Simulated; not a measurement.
# TaRu: shifting one sublattice

The task, for TaRu: measure how stiffly every Ru atom is held.

Program: an electronic-structure code. Level of theory: DFT PBEsol, scalar-relativistic, plane waves, PAW. These are calculated values, not measurements.

### Step 1. Starting point

It takes space group P4/mmm (No. 123, tetragonal). Conventional cell: a = 3.053 Å, b = 3.053 Å, c = 3.389 Å, α = 90.00°, β = 90.00°, γ = 90.00°. Ta (site symmetry 4/mmm) is surrounded by 8 Ru at 2.74 Å and 4 Ta at 3.05 Å. Ru (site symmetry 4/mmm) has 8 Ta at 2.74 Å and 4 Ru at 3.05 Å as nearest neighbours.

Structure file:

```xyz
2
Lattice="3.0530 0.0000 0.0000 0.0000 3.0530 0.0000 0.0000 0.0000 3.3890" Properties=species:S:1:pos:R:3 pbc="T T T"
Ta    1.5265    1.5265    1.6945
Ru    0.0000    0.0000    0.0000
```

The cell is taken as given, not relaxed at this level.

### Step 2. The reference cell

The reference gives a free energy of -15623.5876 eV, pressure -5.16 GPa, largest force 0.000 eV/Å and gap on the mesh none (metal). It was computed beforehand with the settings of the runs below.

### Step 3. The scan: shifting one sublattice

Every Ru atom is moved by x along the Cartesian unit vector (0.577, 0.577, 0.577); the cell and all other atoms stay fixed. Forces below are components along that vector, summed over the moved atoms.

### Step 4. At x = -0.100 Å

The input, input.yaml:

```yaml
crystal:
  lattice:
    - [3.053, 0.0, 0.0]
    - [0.0, 3.053, 0.0]
    - [0.0, 0.0, 3.389]
  atoms:
    - { symbol: Ta, position: [0.5, 0.5, 0.5] }
    - { symbol: Ru, position: [-0.0189109161, -0.0189109161, -0.0170360068] }
basis:
  ecutwfc: 420
kpoints:
  mp_grid: { grid: [16, 16, 14] }
hamiltonian:
  xc: pbesol
scf:
  occupations: { method: gaussian, width: 0.15 }
output:
  forces: true
  stress: true
  eigenvalues: true
```

The run is started by

```bash
$ dft run input.yaml --threads 1 --pin off --max-ram 2560MiB --backend cpu --events-out ev --progress --plain --runs-dir out
```

The program printed, cut to the lines that bear on the results:

```text
Warning: RAYON_NUM_THREADS=1 ignored (pool sized by the plan → 1); use --threads N
[...]
Pseudopotentials: kind: paw
Pseudopotential: Ta, paw, valence charge 13, recommended cutoff 420 eV (normal), Ta.paw
Pseudopotential: Ru, paw, valence charge 16, recommended cutoff 420 eV (normal), Ru.paw
Functional definition: PBEsol
[...]
Crystal: 2 atoms, lattice volume = 31.588 Å³
Basis set: ecut = 420 eV, 643 PW (Γ), exchange–correlation on 48×48×48 points (8 copies of the dense FFT grid, shifted against one another)
Bands: 19, of which v1, the nominal top of the filled ones, is band 15 counted from 1 (14 counted from 0)
Symmetry: 2 space group operations
Space group: Cm (ITA 8), of the structure as read, at distance tolerance 3.2e-5 Å
k-points: 962 of 3584 (time reversal used)
[...]
SCF iter   1: F=—  HF=-15623.567490 eV  |F-HF|=—  |Δ(HF+E_count)|=         —  Δρ=9.69e-3  dr2=3.83e-2  ethr=1.77e-3  ⟨swp⟩=5.0  Hψ=74241  notcnv=0
[...]
SCF iter   6: F=-15623.563131 eV  HF=-15623.563131 eV  |F-HF|=1.48e-8  |Δ(HF+E_count)|=   6.19e-7  Δρ=7.81e-6  dr2=1.90e-8  ethr=3.45e-10  ⟨swp⟩=3.4  Hψ=76888  notcnv=0
[...]
SCF converged after 6 iterations
Free energy (F): -15623.563131 eV
[...]
E sigma→0 (E₀):  -15623.552496 eV
Entropy (-TS):   -0.021269 eV (-10.635 meV/atom)
Fermi energy:    21.290411 eV
[...]
--- Forces (eV/Å), atoms counted from 1 ---
  atom   1  Ta    -0.29561159    -0.29561159    -0.27143034
  atom   2  Ru     0.29561463     0.29561463     0.27162801
[...]
--- Stress (GPa, compression-positive) ---
       -4.996440       0.109698       0.116907
        0.109698      -4.996440       0.116907
        0.116906       0.116906      -3.272741
  P = ⅓ Tr σ = -4.4219 GPa (-44.219 kbar)
--- Band table (eV; the first three rows and the last of 962) ---
  k-point 0: bands = ["-51.5835", "-47.0379", "-21.6050", "-21.5660", "-21.5627", "-13.4688", "-13.3307", "-13.3299", "12.6018", "15.4202", "15.6359", "18.9073", "18.9439", "19.7758", "21.7024", "23.0291", "25.5978", "25.6737", "25.7612"]
[...]
```

Run time: 72 s. Hardware: 1 thread of Intel Xeon at 2.50GHz (Skylake/Cascade Lake), shared host; peak memory 0.85 GiB.

### Step 5. Point x = 0.075 Å

Edit input.yaml of step 4 so:

```diff
@@ -7,3 +7,3 @@
     - { symbol: Ta, position: [0.5, 0.5, 0.5] }
-    - { symbol: Ru, position: [-0.0189109161, -0.0189109161, -0.0170360068] }
+    - { symbol: Ru, position: [0.0141831871, 0.0141831871, 0.0127770051] }
 basis:
```

The run is started by

```bash
$ dft run input.yaml --threads 1 --pin off --max-ram 2560MiB --backend cpu --events-out ev --progress --plain --runs-dir out
```

The program printed, cut to the lines that bear on the results:

```text
Warning: RAYON_NUM_THREADS=1 ignored (pool sized by the plan → 1); use --threads N
[...]
[... 4 set-up lines as earlier in the session ...]
[...]
Crystal: 2 atoms, lattice volume = 31.588 Å³
Basis set: ecut = 420 eV, 643 PW (Γ), exchange–correlation on 48×48×48 points (8 copies of the dense FFT grid, shifted against one another)
Bands: 19, of which v1, the nominal top of the filled ones, is band 15 counted from 1 (14 counted from 0)
[... 2 set-up lines as earlier in the session ...]
k-points: 962 of 3584 (time reversal used)
[...]
SCF iter   1: F=—  HF=-15623.578076 eV  |F-HF|=—  |Δ(HF+E_count)|=         —  Δρ=9.48e-3  dr2=3.59e-2  ethr=1.77e-3  ⟨swp⟩=5.0  Hψ=74196  notcnv=0
[...]
SCF iter   6: F=-15623.573950 eV  HF=-15623.573950 eV  |F-HF|=1.44e-8  |Δ(HF+E_count)|=   4.47e-7  Δρ=7.31e-6  dr2=1.83e-8  ethr=3.45e-10  ⟨swp⟩=3.4  Hψ=76772  notcnv=0
[...]
SCF converged after 6 iterations
Free energy (F): -15623.573950 eV
[...]
E sigma→0 (E₀):  -15623.563220 eV
Entropy (-TS):   -0.021462 eV (-10.731 meV/atom)
Fermi energy:    21.293826 eV
[...]
--- Forces (eV/Å), atoms counted from 1 ---
  atom   1  Ta     0.21973801     0.21973801     0.19830968
  atom   2  Ru    -0.21975274    -0.21975274    -0.19851012
[...]
--- Stress (GPa, compression-positive) ---
       -5.305757       0.061105       0.056941
        0.061105      -5.305757       0.056941
        0.056941       0.056941      -3.631148
  P = ⅓ Tr σ = -4.7476 GPa (-47.476 kbar)
--- Band table (eV; the first three rows and the last of 962) ---
  k-point 0: bands = ["-51.5820", "-47.0445", "-21.6024", "-21.5632", "-21.5610", "-13.4733", "-13.3357", "-13.3353", "12.5993", "15.4207", "15.6377", "18.9157", "18.9362", "19.7773", "21.7138", "23.0490", "25.6122", "25.7019", "25.7490"]
[...]
```

Wall time 74 s (1 thread of Intel Xeon at 2.50GHz (Skylake/Cascade Lake), shared host); peak memory 0.84 GiB.

### Step 6. Point x = -0.050 Å

Edit input.yaml of step 5 so:

```diff
@@ -7,3 +7,3 @@
     - { symbol: Ta, position: [0.5, 0.5, 0.5] }
-    - { symbol: Ru, position: [0.0141831871, 0.0141831871, 0.0127770051] }
+    - { symbol: Ru, position: [-0.0094554581, -0.0094554581, -0.0085180034] }
 basis:
```

The run is started by

```bash
$ dft run input.yaml --threads 1 --pin off --max-ram 2560MiB --backend cpu --events-out ev --progress --plain --runs-dir out
```

The program printed, cut to the lines that bear on the results:

```text
[...]
SCF converged after 6 iterations
Free energy (F): -15623.581587 eV
[...]
E sigma→0 (E₀):  -15623.570775 eV
Entropy (-TS):   -0.021623 eV (-10.811 meV/atom)
Fermi energy:    21.296441 eV
[...]
--- Forces (eV/Å), atoms counted from 1 ---
  atom   1  Ta    -0.14561950    -0.14561950    -0.12986008
  atom   2  Ru     0.14564992     0.14564992     0.13007763
[...]
--- Stress (GPa, compression-positive) ---
       -5.524404       0.027022       0.022449
        0.027022      -5.524404       0.022449
        0.022449       0.022449      -3.886867
  P = ⅓ Tr σ = -4.9786 GPa (-49.786 kbar)
--- Band table (eV; the first three rows and the last of 962) ---
  k-point 0: bands = ["-51.5809", "-47.0493", "-21.6008", "-21.5609", "-21.5598", "-13.4767", "-13.3394", "-13.3392", "12.5976", "15.4212", "15.6389", "18.9215", "18.9306", "19.7786", "21.7220", "23.0635", "25.6206", "25.7224", "25.7424"]
[...]
```

Wall time 71 s (1 thread of Intel Xeon at 2.50GHz (Skylake/Cascade Lake), shared host); peak memory 0.85 GiB.

### Step 7. x = 0.025 Å

Edit input.yaml of step 6 so:

```diff
@@ -7,3 +7,3 @@
     - { symbol: Ta, position: [0.5, 0.5, 0.5] }
-    - { symbol: Ru, position: [-0.0094554581, -0.0094554581, -0.0085180034] }
+    - { symbol: Ru, position: [0.004727729, 0.004727729, 0.0042590017] }
 basis:
```

The run is started by

```bash
$ dft run input.yaml --threads 1 --pin off --max-ram 2560MiB --backend cpu --events-out ev --progress --plain --runs-dir out
```

The program printed, cut to the lines that bear on the results:

```text
Warning: RAYON_NUM_THREADS=1 ignored (pool sized by the plan → 1); use --threads N
[...]
[... 4 set-up lines as earlier in the session ...]
[...]
Crystal: 2 atoms, lattice volume = 31.588 Å³
Basis set: ecut = 420 eV, 643 PW (Γ), exchange–correlation on 48×48×48 points (8 copies of the dense FFT grid, shifted against one another)
Bands: 19, of which v1, the nominal top of the filled ones, is band 15 counted from 1 (14 counted from 0)
[... 2 set-up lines as earlier in the session ...]
k-points: 962 of 3584 (time reversal used)
[...]
SCF iter   1: F=—  HF=-15623.590056 eV  |F-HF|=—  |Δ(HF+E_count)|=         —  Δρ=9.25e-3  dr2=3.33e-2  ethr=1.77e-3  ⟨swp⟩=5.0  Hψ=74638  notcnv=0
[...]
SCF iter   6: F=-15623.586137 eV  HF=-15623.586137 eV  |F-HF|=1.43e-8  |Δ(HF+E_count)|=   1.44e-7  Δρ=6.40e-6  dr2=1.75e-8  ethr=3.45e-10  ⟨swp⟩=5.8  Hψ=77321  notcnv=0
[...]
SCF converged after 6 iterations
Free energy (F): -15623.586137 eV
[...]
E sigma→0 (E₀):  -15623.575288 eV
Entropy (-TS):   -0.021697 eV (-10.849 meV/atom)
Fermi energy:    21.298088 eV
[...]
--- Forces (eV/Å), atoms counted from 1 ---
  atom   1  Ta     0.07256977     0.07256977     0.06434732
  atom   2  Ru    -0.07260817    -0.07260817    -0.06454507
[...]
--- Stress (GPa, compression-positive) ---
       -5.655228       0.006688       0.005146
        0.006688      -5.655228       0.005146
        0.005146       0.005146      -4.040158
  P = ⅓ Tr σ = -5.1169 GPa (-51.169 kbar)
--- Band table (eV; the first three rows and the last of 962) ---
  k-point 0: bands = ["-51.5802", "-47.0522", "-21.5999", "-21.5594", "-21.5591", "-13.4788", "-13.3417", "-13.3417", "12.5965", "15.4214", "15.6397", "18.9249", "18.9272", "19.7795", "21.7270", "23.0722", "25.6244", "25.7347", "25.7395"]
[...]
```

Run time: 71 s. Hardware: 1 thread of Intel Xeon at 2.50GHz (Skylake/Cascade Lake), shared host; peak memory 0.85 GiB.

### Step 8. Point x = 0.087 Å

Edit input.yaml of step 7 so:

```diff
@@ -7,3 +7,3 @@
     - { symbol: Ta, position: [0.5, 0.5, 0.5] }
-    - { symbol: Ru, position: [0.004727729, 0.004727729, 0.0042590017] }
+    - { symbol: Ru, position: [0.0165470516, 0.0165470516, 0.0149065059] }
 basis:
```

The run is started by

```bash
$ dft run input.yaml --threads 1 --pin off --max-ram 2560MiB --backend cpu --events-out ev --progress --plain --runs-dir out
```

The program printed, cut to the lines that bear on the results:

```text
[...]
SCF converged after 6 iterations
Free energy (F): -15623.568946 eV
[...]
E sigma→0 (E₀):  -15623.558264 eV
Entropy (-TS):   -0.021364 eV (-10.682 meV/atom)
Fermi energy:    21.292202 eV
[...]
--- Forces (eV/Å), atoms counted from 1 ---
  atom   1  Ta     0.25742172     0.25742172     0.23422847
  atom   2  Ru    -0.25742996    -0.25742996    -0.23442617
[...]
--- Stress (GPa, compression-positive) ---
       -5.162700       0.083436       0.083114
        0.083436      -5.162700       0.083114
        0.083114       0.083114      -3.464814
  P = ⅓ Tr σ = -4.5967 GPa (-45.967 kbar)
--- Band table (eV; the first three rows and the last of 962) ---
  k-point 0: bands = ["-51.5827", "-47.0414", "-21.6036", "-21.5646", "-21.5618", "-13.4712", "-13.3334", "-13.3327", "12.6004", "15.4205", "15.6369", "18.9119", "18.9398", "19.7766", "21.7085", "23.0397", "25.6059", "25.6888", "25.7544"]
[...]
```

Run time: 72 s. Hardware: 1 thread of Intel Xeon at 2.50GHz (Skylake/Cascade Lake), shared host; peak memory 0.84 GiB.

### Step 9. x = 0.062 Å

Edit input.yaml of step 8 so:

```diff
@@ -7,3 +7,3 @@
     - { symbol: Ta, position: [0.5, 0.5, 0.5] }
-    - { symbol: Ru, position: [0.0165470516, 0.0165470516, 0.0149065059] }
+    - { symbol: Ru, position: [0.0118193226, 0.0118193226, 0.0106475042] }
 basis:
```

The run is started by

```bash
$ dft run input.yaml --threads 1 --pin off --max-ram 2560MiB --backend cpu --events-out ev --progress --plain --runs-dir out
```

The program printed, cut to the lines that bear on the results:

```text
[...]
SCF converged after 6 iterations
Free energy (F): -15623.578159 eV
[...]
E sigma→0 (E₀):  -15623.567384 eV
Entropy (-TS):   -0.021551 eV (-10.776 meV/atom)
Fermi energy:    21.295248 eV
[...]
--- Forces (eV/Å), atoms counted from 1 ---
  atom   1  Ta     0.18249981     0.18249981     0.16358648
  atom   2  Ru    -0.18252197    -0.18252197    -0.16379393
[...]
--- Stress (GPa, compression-positive) ---
       -5.426174       0.042347       0.037106
        0.042347      -5.426174       0.037106
        0.037106       0.037106      -3.771825
  P = ⅓ Tr σ = -4.8747 GPa (-48.747 kbar)
--- Band table (eV; the first three rows and the last of 962) ---
  k-point 0: bands = ["-51.5814", "-47.0471", "-21.6015", "-21.5620", "-21.5604", "-13.4752", "-13.3378", "-13.3374", "12.5984", "15.4210", "15.6384", "18.9189", "18.9331", "19.7780", "21.7183", "23.0569", "25.6171", "25.7131", "25.7451"]
[...]
```

It took 71 s on 1 thread of Intel Xeon at 2.50GHz (Skylake/Cascade Lake), shared host; peak memory 0.85 GiB.

### Step 10. At x = 0.037 Å

Edit input.yaml of step 9 so:

```diff
@@ -7,3 +7,3 @@
     - { symbol: Ta, position: [0.5, 0.5, 0.5] }
-    - { symbol: Ru, position: [0.0118193226, 0.0118193226, 0.0106475042] }
+    - { symbol: Ru, position: [0.0070915935, 0.0070915935, 0.0063885025] }
 basis:
```

The run is started by

```bash
$ dft run input.yaml --threads 1 --pin off --max-ram 2560MiB --backend cpu --events-out ev --progress --plain --runs-dir out
```

The program printed, cut to the lines that bear on the results:

```text
[...]
SCF converged after 6 iterations
Free energy (F): -15623.584243 eV
[...]
E sigma→0 (E₀):  -15623.573408 eV
Entropy (-TS):   -0.021671 eV (-10.835 meV/atom)
Fermi energy:    21.297391 eV
[...]
--- Forces (eV/Å), atoms counted from 1 ---
  atom   1  Ta     0.10900371     0.10900371     0.09686828
  atom   2  Ru    -0.10904087    -0.10904087    -0.09708717
[...]
--- Stress (GPa, compression-positive) ---
       -5.600724       0.015130       0.012033
        0.015130      -5.600724       0.012033
        0.012033       0.012033      -3.976303
  P = ⅓ Tr σ = -5.0593 GPa (-50.593 kbar)
--- Band table (eV; the first three rows and the last of 962) ---
  k-point 0: bands = ["-51.5805", "-47.0510", "-21.6003", "-21.5600", "-21.5594", "-13.4779", "-13.3408", "-13.3406", "12.5970", "15.4213", "15.6394", "18.9235", "18.9286", "19.7791", "21.7249", "23.0685", "25.6229", "25.7295", "25.7406"]
[...]
```

It took 63 s on 1 thread of Intel Xeon at 2.50GHz (Skylake/Cascade Lake), shared host; peak memory 0.85 GiB.

### Step 11. At x = 0.013 Å

Edit input.yaml of step 10 so:

```diff
@@ -7,3 +7,3 @@
     - { symbol: Ta, position: [0.5, 0.5, 0.5] }
-    - { symbol: Ru, position: [0.0070915935, 0.0070915935, 0.0063885025] }
+    - { symbol: Ru, position: [0.0023638645, 0.0023638645, 0.0021295008] }
 basis:
```

The run is started by

```bash
$ dft run input.yaml --threads 1 --pin off --max-ram 2560MiB --backend cpu --events-out ev --progress --plain --runs-dir out
```

The program printed, cut to the lines that bear on the results:

```text
Warning: RAYON_NUM_THREADS=1 ignored (pool sized by the plan → 1); use --threads N
[...]
[... 4 set-up lines as earlier in the session ...]
[...]
Crystal: 2 atoms, lattice volume = 31.588 Å³
Basis set: ecut = 420 eV, 643 PW (Γ), exchange–correlation on 48×48×48 points (8 copies of the dense FFT grid, shifted against one another)
Bands: 19, of which v1, the nominal top of the filled ones, is band 15 counted from 1 (14 counted from 0)
[... 2 set-up lines as earlier in the session ...]
k-points: 962 of 3584 (time reversal used)
[...]
SCF iter   1: F=—  HF=-15623.591167 eV  |F-HF|=—  |Δ(HF+E_count)|=         —  Δρ=9.23e-3  dr2=3.31e-2  ethr=1.77e-3  ⟨swp⟩=5.0  Hψ=74636  notcnv=0
[...]
SCF iter   6: F=-15623.587271 eV  HF=-15623.587271 eV  |F-HF|=7.10e-9  |Δ(HF+E_count)|=   1.04e-7  Δρ=5.12e-6  dr2=8.86e-9  ethr=3.45e-10  ⟨swp⟩=5.2  Hψ=70831  notcnv=0
[...]
SCF converged after 6 iterations
Free energy (F): -15623.587271 eV
[...]
E sigma→0 (E₀):  -15623.576417 eV
Entropy (-TS):   -0.021708 eV (-10.854 meV/atom)
Fermi energy:    21.298517 eV
[...]
--- Forces (eV/Å), atoms counted from 1 ---
  atom   1  Ta     0.03625432     0.03625432     0.03210601
  atom   2  Ru    -0.03628022    -0.03628022    -0.03222993
[...]
--- Stress (GPa, compression-positive) ---
       -5.687935       0.001664       0.001254
        0.001664      -5.687935       0.001254
        0.001254       0.001254      -4.078468
  P = ⅓ Tr σ = -5.1514 GPa (-51.514 kbar)
--- Band table (eV; the first three rows and the last of 962) ---
  k-point 0: bands = ["-51.5800", "-47.0530", "-21.5997", "-21.5590", "-21.5589", "-13.4793", "-13.3423", "-13.3423", "12.5963", "15.4215", "15.6399", "18.9257", "18.9263", "19.7797", "21.7282", "23.0744", "25.6252", "25.7378", "25.7390"]
[...]
```

Run time: 63 s. Hardware: 1 thread of Intel Xeon at 2.50GHz (Skylake/Cascade Lake), shared host; peak memory 0.85 GiB.

### Step 12. The scan collected

All points in order; energies are free energies above the reference cell:

```csv
x (Å),ΔE (meV/cell),force on the moved atoms (eV/Å),pressure (GPa)
-0.100,24.5,0.498,-4.4
-0.050,6.1,0.243,-5.0
0.000,0.0,0.000,-5.2
0.013,0.4,-0.061,-5.2
0.025,1.5,-0.121,-5.1
0.037,3.4,-0.182,-5.1
0.062,9.5,-0.305,-4.9
0.075,13.7,-0.368,-4.7
0.087,18.7,-0.433,-4.6
```

Not run, since symmetry makes them alike: 0.100 repeats -0.100, -0.075 repeats 0.075, 0.050 repeats -0.050, -0.025 repeats 0.025. Energy, pressure and gap are the same there.

### Step 13. Summary of results

| quantity | value |
| --- | --- |
| force constant along x, from the points at -0.050, 0 and 0.013 Å | 4.85 eV/Å² |

The restoring force grows by 4.85 eV/Å per Å near the site. No sampled point lies below the undisturbed cell. The runs treat Ta without spin-orbit coupling.
